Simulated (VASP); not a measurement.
Here is a VASP 6.6.1 calculation.

File INCAR:

```
ALGO = Fast
EDIFF = 1E-7
ENCUT = 520
GGA = PE
ISIF = 2
ISMEAR = 0
ISPIN = 2
LASPH = T
LCHARG = F
LDAU = T
LDAUJ = 0 0
LDAUL = 2 -1
LDAUPRINT = 1
LDAUTYPE = 2
LDAUU = 6 0
LMAXMIX = 4
LORBIT = 11
LREAL = F
LWAVE = F
MAGMOM = 0 0 0 0
NBANDS = 28
NELM = 150
NUPDOWN = 0.0
PREC = Accurate
SIGMA = 0.05
```

Contents of KPOINTS:

```
k-points
0
Gamma
  7 7 7
```

The input POSCAR:

```
TaN
1.0
    0.0000000000      2.1790013100      2.1790013100
    2.1790013100      0.0000000000      2.1790013100
    4.3580026200      4.3580026200      0.0000000000
Ta N
2 2
Direct
    0.5000000000      0.5000000000      0.2500000000
    0.5000000000      0.5000000000      0.7500000000
    0.0000000000      0.0000000000      0.0000000000
    0.0000000000      0.0000000000      0.5000000000
```

Potentials or basis: VASP PAW PBE potentials, release 64 (Ta_pv, N).

The run is started by

```bash
$ cat potpaw_PBE.64/Ta_pv/POTCAR potpaw_PBE.64/N/POTCAR > POTCAR
$ mpirun -np 1 vasp_std > vasp.out
```

**Question.** Predict the pressure.

**Answer.** 35.5 GPa.

Stress tensor (GPa, compression positive):
```
35.55 -0.30  0.30
-0.30 35.55  0.30
 0.30  0.30 35.55
```

Caveat: the pressure on the cell as given is tens of GPa; the total moment is fixed, so each spin has its own Fermi level. The state reached can hang on the start; a lower one may exist.

The PBE+U single point behind this (4 atoms in its input) took 1.7 min (wall time) on one MPI rank of Intel Xeon Platinum 8488C (Sapphire Rapids). The host was shared, so the time is rough.
